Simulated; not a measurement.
**LaAl₂ + LaGe₂ → 2 LaAlGe**

All three solids are relaxed on PAW files, and every method takes those cells: LaAlGe in I4_1md, a = 4.38 Å, b = 4.38 Å, c = 14.85 Å, α = 90.00°, β = 90.00°, γ = 90.00°, 11×11×11 k mesh, smearing 0.05 eV; LaAl₂ in Fd-3m, a = 8.15 Å, b = 8.15 Å, c = 8.15 Å, α = 90.00°, β = 90.00°, γ = 90.00°, 7×7×7 k mesh, smearing 0.05 eV; LaGe₂ in I4_1/amd, a = 4.32 Å, b = 4.32 Å, c = 15.70 Å, α = 90.00°, β = 90.00°, γ = 90.00°, 11×11×11 k mesh, smearing 0.05 eV.

The product's cell, then the reactants':

```yaml
crystal:
  lattice:
    - [-2.18773, 2.18773, 7.42530]
    - [2.18773, -2.18773, 7.42530]
    - [2.18773, 2.18773, -7.42530]
  atoms:
    - { symbol: La, position: [0.99949, 0.99949, 0.00000] }
    - { symbol: La, position: [0.74949, 0.24949, 0.50000] }
    - { symbol: Al, position: [0.58286, 0.58286, 0.00000] }
    - { symbol: Al, position: [0.33286, 0.83286, 0.50000] }
    - { symbol: Ge, position: [0.41596, 0.41596, 0.00000] }
    - { symbol: Ge, position: [0.16596, 0.66596, 0.50000] }
```

```yaml
crystal:
  lattice:
    - [0.00000, 4.07462, 4.07462]
    - [4.07462, 0.00000, 4.07462]
    - [4.07462, 4.07462, 0.00000]
  atoms:
    - { symbol: La, position: [0.50000, 0.50000, 0.50000] }
    - { symbol: La, position: [0.75000, 0.75000, 0.75000] }
    - { symbol: Al, position: [0.12500, 0.12500, 0.12500] }
    - { symbol: Al, position: [0.62500, 0.12500, 0.12500] }
    - { symbol: Al, position: [0.12500, 0.62500, 0.12500] }
    - { symbol: Al, position: [0.12500, 0.12500, 0.62500] }
```

```
La Ge
1.0
    -2.16032    2.16032    7.84824
     2.16032   -2.16032    7.84824
     2.16032    2.16032   -7.84824
La Ge
2 4
Direct
  0.25000 0.75000 0.50000
  0.50000 0.50000 0.00000
  0.66825 0.16825 0.50000
  0.08175 0.08175 0.00000
  0.83175 0.33175 0.50000
  0.91825 0.91825 0.00000
```

All numbers are PBE results (scalar-relativistic) from the program, with no spin polarisation. Methods: LAPW: all electrons, basis error target 0.5 meV/atom; PAW: frozen-core files, cutoff 420 eV; norm-conserving: pseudopotentials, cutoff 1497 eV.

Energies are at zero smearing and zero temperature. The structures come from databases; a reactant may be hypothetical or may itself decompose, and needn't be the lowest polymorph.

Spin–orbit coupling is left out, which matters for the heavy atoms. The norm-conserving files are those that the library serves for this functional.

What is the reaction energy per atom of the product, by each method?

LAPW -122.1 meV/atom; PAW -121.7 meV/atom; norm-conserving -120.4 meV/atom. The product is favoured against these reactants.

How does the volume change, and what would pressure do?

It changes by +0.9 %, so pressure favours the reactants.

Time and hardware: 9 timed runs behind this (inputs of 6 atoms) took 19 s to 12 min of wall time each (median 4.4 min), on 2 threads of Arm Neoverse N1. Launch command: `dft run input.yaml --threads 2 --pin off --max-ram 5120MiB --backend cpu --events-out ev --progress --plain --runs-dir out`. The hosts were shared, and the program was a development build.
